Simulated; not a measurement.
**Gap bowing between TiO₂ and ZrO₂**

Plane-wave DFT, r2SCAN, scalar-relativistic PAW potentials, cutoff 500 eV, no spin-orbit coupling; no spin polarisation. Zr takes a share x of the Ti sites in ordered cells of 12 atoms, both ends in space group P4_2/mnm (not the usual structure of ZrO₂); cell and atoms relaxed, the order of lowest energy found at each x, Kohn–Sham gaps over the whole zone.

| x | space group | V (Å³/atom) | gap (eV) |
| --- | --- | --- | --- |
| 0.000 | P4_2/mnm | 10.402 | 2.220 |
| 0.250 | Immm | 11.005 | 2.362 |
| 0.500 | I4_1md | ? | ? |
| 0.750 | Immm | 12.234 | 2.959 |
| 1.000 | P4_2/mnm | 12.862 | 4.128 |

Problem. Fit the bowing parameter and predict the missing row.

Solution. With E_g(x) = (1 − x)E_A + xE_B − b x(1 − x), the given alloys yield b = 1.79 eV at x = 0.250, 3.69 eV at x = 0.750; least squares gives b = 2.74 eV. At x = 0.500 the line stands at 3.174 eV and the fit at 2.489 eV; the run gave 2.749 eV. The miss is 260 meV: this row alone gives b = 1.70 eV, so one b doesn't serve. Row by row, b is largest next to the wide-gap end, as expected where even a small share of the narrow-gap member's atoms brings its own states to a band edge. Another order at x = 0.500 has a gap of 2.517 eV against 2.749 eV, so the order alone moves the gap by 0.23 eV. A linear mix of volumes gives 11.632 Å³/atom against 11.617 (-0.1 %).

Cost: about 21 core-minutes for the runs cited, on Arm Neoverse V2 (shared hosts).